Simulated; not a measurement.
Take a crystal in which Cu has been replaced by Fe on all its sites, with the cell rescaled by a rough guess (in some cases also distorted within its space group) and nothing relaxed:

```
CELL_PARAMETERS angstrom
0.00000 2.76546 6.82539
2.84464 0.00000 6.82539
2.84464 2.76546 0.00000
ATOMIC_POSITIONS crystal
K 0.50000 0.50000 0.50000
Fe 0.25000 0.25000 0.25000
Fe 0.75000 0.75000 0.75000
Se 0.13121 0.13121 0.86879
Se 0.86879 0.86879 0.13121
```

Computed with DFT PBEsol, scalar-relativistic, plane waves, PAW.

Settings: cutoff 420 eV, Γ-centred mesh 10×10×10 on the computed 5-atom cell, Gaussian smearing of 0.10 eV; collinear spin from starting moments 0 3.39 3.39 0.15 0.15 μB.

**Question.** What pressure does the cell carry?

**Answer.** The pressure is -5.2 GPa (positive in compression), so the cell would contract.

**Question.** Is it a metal on this mesh?

**Answer.** Yes, a band crosses the Fermi level.

**Question.** What is its energy against the elements in their standard states?

**Answer.** -0.395 eV/atom at this unrelaxed geometry, with the elements in the same functional.

**Question.** What moments result?

**Answer.** K1 0.02, Fe2 3.10, Fe3 3.10, Se4 0.14, Se5 0.14 μB.

Moments started parallel, and an antiferromagnetic order may lie lower.

Cost: 1 run of about 2.8 core-minutes, on Arm Neoverse V2 (shared hosts).